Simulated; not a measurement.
# BeTe: a single-point run

Wanted: a converged single-point run for BeTe, and a check of what comes out. The structure is shown as the input types it.

The COD entry's cell or inner coordinates are ideal or old and differ from later refinements, so a difference from it is no clean test against experiment.

Computed with an electronic-structure code (density functional or hybrid calculation with the settings of its input, plane waves (as first typed), unless a step's input says otherwise).

4 further runs of the same task are left out: 1 for a known fault of the program, 3 that didn't finish.

### 1 Starting point

The structure is cubic, space group F-43m (No. 216). Conventional cell: a = 5.657 Å, b = 5.657 Å, c = 5.657 Å, α = 90.00°, β = 90.00°, γ = 90.00°. Be (site symmetry -43m) has 4 Te at 2.45 Å as nearest neighbours. Around Te (site symmetry -43m) lie 4 Be at 2.45 Å.

As a file:

```cif
data_structure
_symmetry_space_group_name_H-M 'F-43m'
_symmetry_Int_Tables_number 216
_cell_length_a 5.6572
_cell_length_b 5.6572
_cell_length_c 5.6572
_cell_angle_alpha 90.000
_cell_angle_beta 90.000
_cell_angle_gamma 90.000
_cell_volume 181.06
loop_
_atom_site_label
_atom_site_type_symbol
_atom_site_symmetry_multiplicity
_atom_site_Wyckoff_symbol
_atom_site_fract_x
_atom_site_fract_y
_atom_site_fract_z
_atom_site_occupancy
Be1 Be 4 a 0.00000 0.00000 0.00000 1
Te1 Te 4 d 0.25000 0.25000 0.75000 1
```

### 2 The calculation

The input, input.yaml:

```yaml
crystal:
  lattice:
    - [0.0, 2.828622876, 2.828622876]
    - [2.828622876, 0.0, 2.828622876]
    - [2.828622876, 2.828622876, 0.0]
  atoms:
    - { symbol: Be, position: [0.0, 0.0, 0.0] }
    - { symbol: Te, position: [0.25, 0.25, 0.25] }
kpoints:
  mp_grid: { grid: [6, 6, 6] }
hamiltonian:
  xc: pbe
scf:
  occupations: { method: fixed }
  n_extra_bands: 4
  convergence: { dr2_threshold: 0.01 }
  max_iter: 76
output:
  forces: true
  stress: true
  eigenvalues: true
```

Command:

```console
$ dft run input.yaml --threads 4 --pin off --max-ram 3686MiB --backend cpu --events-out ev --progress --plain --runs-dir out
```

What happens when this is run?

This run ends as converged, with warnings (force scf threshold loose, stress scf threshold loose). Its log warns: «scf.convergence.dr2_threshold = 1e-2 eV is looser than this run's default, which is 1e-7 eV or tighter. The error in the forces grows as the threshold's square root ...»

The threshold asked is loose, but the program put off the close and ended at dr2 = 6.8e-8, so little accuracy was lost here.

Run again and compare: delete scf.convergence.dr2_threshold (the default then holds).

Of two timed runs behind this (inputs of 2 atoms), the shorter needed 0.48 s of wall time and the longer 0.58 s, on 4 threads of Arm Neoverse V1. Among them: PBE single point, 0.58 s. The hosts were shared with other jobs. The program was a development build.
